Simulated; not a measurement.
## An input for Mg₂SiS₄

```yaml
crystal:
  lattice:
    - [12.70736027, 0.0, 0.0]
    - [0.0, 7.43282373, 0.0]
    - [0.0, 0.0, 5.92784317]
  atoms:
    - { symbol: Mg, position: [0.0, 0.5, 0.0], spin: 2.0 }
    - { symbol: Mg, position: [0.5, 0.0, 0.5] }
    - { symbol: Mg, position: [0.0, 0.0, 0.0] }
    - { symbol: Mg, position: [0.5, 0.5, 0.5] }
    - { symbol: Mg, position: [0.76846601, 0.75, 0.49216993] }
    - { symbol: Mg, position: [0.26846601, 0.75, 0.00783007] }
    - { symbol: Mg, position: [0.23153399, 0.25, 0.50783007] }
    - { symbol: Mg, position: [0.73153399, 0.25, 0.99216993] }
    - { symbol: Si, position: [0.5893824, 0.75, 0.90605999] }
    - { symbol: Si, position: [0.0893824, 0.75, 0.59394001] }
    - { symbol: Si, position: [0.4106176, 0.25, 0.09394001] }
    - { symbol: Si, position: [0.9106176, 0.25, 0.40605999] }
    - { symbol: S, position: [0.59228946, 0.75, 0.26077574] }
    - { symbol: S, position: [0.09228946, 0.75, 0.23922426] }
    - { symbol: S, position: [0.40771054, 0.25, 0.73922426] }
    - { symbol: S, position: [0.90771054, 0.25, 0.76077574] }
    - { symbol: S, position: [0.43488111, 0.75, 0.76163768] }
    - { symbol: S, position: [0.93488111, 0.75, 0.73836232] }
    - { symbol: S, position: [0.56511889, 0.25, 0.23836232] }
    - { symbol: S, position: [0.06511889, 0.25, 0.26163768] }
    - { symbol: S, position: [0.6660724, 0.52444135, 0.75370982] }
    - { symbol: S, position: [0.1660724, 0.97555865, 0.74629018] }
    - { symbol: S, position: [0.3339276, 0.02444135, 0.24629018] }
    - { symbol: S, position: [0.8339276, 0.47555865, 0.25370982] }
    - { symbol: S, position: [0.3339276, 0.47555865, 0.24629018] }
    - { symbol: S, position: [0.8339276, 0.02444135, 0.25370982] }
    - { symbol: S, position: [0.6660724, 0.97555865, 0.75370982] }
    - { symbol: S, position: [0.1660724, 0.52444135, 0.74629018] }
kpoints:
  mp_grid: { grid: [3, 4, 5] }
scf:
  occupations: { method: fermi_dirac, width: 0.02 }
  max_iter: 60
hamiltonian:
  xc: pbe
  pseudopotentials: { kind: paw }
output:
  forces: true
  stress: true
  populations: true
  efg:
    quadrupole_moments_barn: { Mg: 0.1994, S: -0.0694 }
    contact_densities: true
```

```sh
dft run input.yaml --threads 1 --pin off --max-ram 2560MiB --backend cpu --events-out ev --progress --plain --runs-dir out
```

(1) What happens when this input is run?

## Answers

(1) The program refused the input. The input holds a moment without spin polarisation. The program says:

```
Error: inconsistent input (magnetization.spin_polarized): false but per-atom `spin:`, `per_species`, `initial_magnetization`, `magnetic_field`, or `spin_locking` is set
```

Against a sound input the change was `crystal.atoms[0].spin`: not typed → 2.0; `scf.max_iter`: not typed → 60.

With the sound settings the run converges and gives V_zz (10²¹ V/m²) Mg1 -0.52 (η 0.97), Mg5 0.29 (η 0.20), Si -0.75 (η 0.29), S13 11.97 (η 0.19), S17 10.32 (η 0.44), S21 10.25 (η 0.25); a site carries the number of its first atom in the input.
